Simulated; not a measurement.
Relaxed structure of (CH3)2S on the (110) surface of Bi, one molecule per 61.0 Å² (the molecule's atoms stand last):

```
CELL_PARAMETERS angstrom
9.37137 0.00000 0.00000
0.30119 6.51224 0.00000
0.00000 0.00000 25.55129
ATOMIC_POSITIONS crystal
Bi 0.01288 0.26288 0.31310
Bi 0.51288 0.26288 0.31310
Bi 0.98712 0.73712 0.31310
Bi 0.48712 0.73712 0.31310
Bi 0.74064 0.67633 0.39886
Bi 0.23755 0.66423 0.39742
Bi 0.75985 0.17988 0.39602
Bi 0.26279 0.17093 0.39720
Bi 0.50739 0.27542 0.48185
Bi 0.00954 0.26683 0.48213
Bi 0.49162 0.72757 0.48435
Bi 0.99833 0.72090 0.48591
C 0.23267 0.43299 0.60479
S 0.22033 0.17456 0.58030
C 0.07233 0.09335 0.61981
H 0.24970 0.43145 0.64727
H 0.32440 0.49847 0.58528
H 0.13574 0.52640 0.59469
H 0.10279 0.08579 0.66125
H 0.04688 0.94007 0.60593
H 0.97827 0.19787 0.61443
```

Theory: DFT PBE+D3(BJ), scalar-relativistic, plane waves, PAW. Cutoff 420 eV; k points 2×3×1 on the computed 21-atom cell (Γ-centred); Gaussian smearing, width 0.10 eV; no spin polarisation. The cell repeats along c with a dipole correction in the vacuum.

The slab and the molecular layer are also computed alone at these places.

Problem. How does the adsorption energy per molecule split into interaction and deformation?

Solution. E_ads = -0.671 eV: interaction of the rigid parts -0.554 eV, deformation of the slab -0.092 eV, deformation of the molecule with its lateral interactions -0.024 eV.

Problem. How much charge moves across the plane at z = 13.62 Å, midway between slab and molecule?

Solution. About 0.01 electrons a cell move down to the slab; half the integral of |Δρ| is 0.33 e.

Problem. How does the density difference (whole less rigid parts, positive where electrons gather), summed over the plane, run along c?

Solution.
| z (Å) | Δρ (e/Å) |
| --- | --- |
| 6.10 | 0.000 |
| 6.25 | 0.000 |
| 6.53 | 0.001 |
| 6.67 | 0.001 |
| 6.81 | 0.002 |
| 7.10 | 0.003 |
| 7.24 | 0.003 |
| 7.38 | 0.002 |
| 7.67 | -0.002 |
| 7.81 | -0.002 |
| 7.95 | -0.003 |
| 8.23 | -0.002 |
| 8.38 | -0.002 |
| 8.66 | -0.001 |
| 8.80 | 0.002 |
| 8.94 | 0.004 |
| 9.23 | 0.006 |
| 9.37 | 0.006 |
| 9.51 | 0.006 |
| 9.79 | 0.007 |
| 9.94 | 0.005 |
| 10.08 | 0.003 |
| 10.36 | -0.004 |
| 10.50 | -0.006 |
| 10.65 | -0.008 |
| 10.93 | -0.010 |
| 11.07 | -0.009 |
| 11.21 | -0.005 |
| 11.50 | 0.010 |
| 11.64 | 0.013 |
| 11.78 | 0.009 |
| 12.07 | -0.010 |
| 12.21 | -0.013 |
| 12.35 | -0.013 |
| 12.63 | -0.010 |
| 12.78 | -0.013 |
| 13.06 | 0.001 |
| 13.20 | 0.024 |
| 13.34 | 0.050 |
| 13.63 | 0.082 |
| 13.77 | 0.083 |
| 13.91 | 0.072 |
| 14.20 | 0.034 |
| 14.34 | 0.015 |
| 14.48 | 0.003 |
| 14.76 | -0.004 |
| 14.90 | -0.009 |
| 15.05 | -0.021 |
| 15.33 | -0.047 |
| 15.47 | -0.052 |
| 15.61 | -0.051 |
| 15.90 | -0.035 |
| 16.04 | -0.026 |
| 16.18 | -0.019 |
| 16.47 | -0.012 |
| 16.61 | -0.010 |
| 16.75 | -0.009 |
| 17.03 | -0.008 |
| 17.18 | -0.007 |
| 17.46 | -0.004 |
| 17.60 | -0.003 |
| 17.74 | -0.003 |
| 18.03 | -0.002 |
| 18.17 | -0.001 |
| 18.31 | -0.001 |
| 18.60 | 0.000 |
| 18.74 | 0.000 |
| 18.88 | 0.000 |
| 19.16 | 0.000 |
| 19.31 | 0.000 |

Wall times, where recorded: PBE+D3(BJ) cell relaxation (2 atoms), 18 s; PBE+D3(BJ) single point (3 runs, 9 to 21 atoms), 5.3 to 27 s each; PBE+D3(BJ) relaxation (4 runs, 9 to 21 atoms), 14 s to 13 min each. They ran on 4 threads of various Arm Neoverse and Intel Xeon processors. Launch command of the longest: `dft run input.yaml --threads 4 --pin off --max-ram 12288MiB --backend cpu --events-out ev --progress --plain --runs-dir out`. This isn't a like-for-like benchmark. The hosts were shared with other jobs. The program was a development build.
